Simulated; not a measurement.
Input deck for the program, then the block of the output on the nuclei.

The cell is a computed structure from the Materials Project (it need not be an observed phase), taken as it stands.

```yaml
crystal:
  lattice:
    - [5.7651557606, 0.0, 0.0]
    - [-2.8825778803, 4.9927713455, 0.0]
    - [0.0, 0.0, 14.06423]
  atoms:
    - { symbol: K, position: [0.3333333333, 0.6666666667, 0.408378] }
    - { symbol: K, position: [0.6666666667, 0.3333333333, 0.591622] }
    - { symbol: K, position: [0.3333333333, 0.6666666667, 0.091622] }
    - { symbol: K, position: [0.6666666667, 0.3333333333, 0.908378] }
    - { symbol: K, position: [0.0, 0.0, 0.25] }
    - { symbol: K, position: [0.0, 0.0, 0.75] }
    - { symbol: Lu, position: [0.0, 0.0, 0.5] }
    - { symbol: Lu, position: [0.0, 0.0, 0.0] }
    - { symbol: Si, position: [0.3333333333, 0.6666666667, 0.868747] }
    - { symbol: Si, position: [0.3333333333, 0.6666666667, 0.631253] }
    - { symbol: Si, position: [0.6666666667, 0.3333333333, 0.368747] }
    - { symbol: Si, position: [0.6666666667, 0.3333333333, 0.131253] }
    - { symbol: O, position: [0.354919, 0.1774595, 0.094768] }
    - { symbol: O, position: [0.1774595, 0.354919, 0.594768] }
    - { symbol: O, position: [0.8225405, 0.1774595, 0.405232] }
    - { symbol: O, position: [0.645081, 0.8225405, 0.594768] }
    - { symbol: O, position: [0.8225405, 0.645081, 0.405232] }
    - { symbol: O, position: [0.645081, 0.8225405, 0.905232] }
    - { symbol: O, position: [0.1774595, 0.354919, 0.905232] }
    - { symbol: O, position: [0.8225405, 0.645081, 0.094768] }
    - { symbol: O, position: [0.8225405, 0.1774595, 0.094768] }
    - { symbol: O, position: [0.1774595, 0.8225405, 0.594768] }
    - { symbol: O, position: [0.3333333333, 0.6666666667, 0.75] }
    - { symbol: O, position: [0.354919, 0.1774595, 0.405232] }
    - { symbol: O, position: [0.1774595, 0.8225405, 0.905232] }
    - { symbol: O, position: [0.6666666667, 0.3333333333, 0.25] }
kpoints:
  mp_grid: { grid: [5, 5, 2] }
scf:
  occupations: { method: fermi_dirac, width: 0.02 }
hamiltonian:
  xc: pbe
  pseudopotentials: { kind: paw }
output:
  forces: true
  stress: true
  populations: true
  efg:
    quadrupole_moments_barn: { K: 0.0603, Lu: 3.49, O: -0.02558 }
    contact_densities: true
```

```sh
dft run input.yaml --threads 1 --pin off --max-ram 2560MiB --backend cpu --events-out ev --progress --plain --runs-dir out
```

Of the output, the block on the nuclei alone is shown; the set-up, the SCF iterations, energies, forces and stress are cut. One atom of each set with nearly equal values is shown.

```
--- PAW observables at the nuclei: V_zz in 10²¹ V/m², potentials from the cell's mean, atoms counted from 1 ---
  atom   1  K  V_zz =    +3.916617   η = 0.0000   by run symmetry: allowed   C_q = +5.7106 MHz
            electrostatic potential = -2066.308776 V   contact ρ = 34767.148188 e/Å³
  atom   5  K  V_zz =    -3.676777   η = 0.0000   by run symmetry: allowed   C_q = -5.3609 MHz
            electrostatic potential = -2066.479170 V   contact ρ = 34767.003039 e/Å³
  atom   7  Lu V_zz =    -2.373223   η = 0.0000   by run symmetry: allowed   C_q = -200.2711 MHz
            electrostatic potential = -13863.628517 V   contact ρ = 6964813.466967 e/Å³
  atom   9  Si V_zz =    +2.516760   η = 0.0000   by run symmetry: allowed
            electrostatic potential = -1357.843934 V   contact ρ = 12802.343437 e/Å³
  atom  13  O  V_zz =    +5.120611   η = 0.0572   by run symmetry: allowed   C_q = -3.1672 MHz
            electrostatic potential = -622.273571 V   contact ρ = 2155.607317 e/Å³
  atom  23  O  V_zz =    +9.462428   η = 0.0000   by run symmetry: allowed   C_q = -5.8527 MHz
            electrostatic potential = -621.240339 V   contact ρ = 2153.791485 e/Å³
```

Hardware: 1 thread of Arm Neoverse V2 (aarch64; 8 cores open to the job, memory cap 2.5 GiB, no GPU), a shared host with a load of 0.3 a core. Wall time 47 s, CPU time 46 s, peak memory 0.93 GiB.

Without spin–orbit coupling the gradients at and beside Lu can be off by some per cent, at some sites by more.
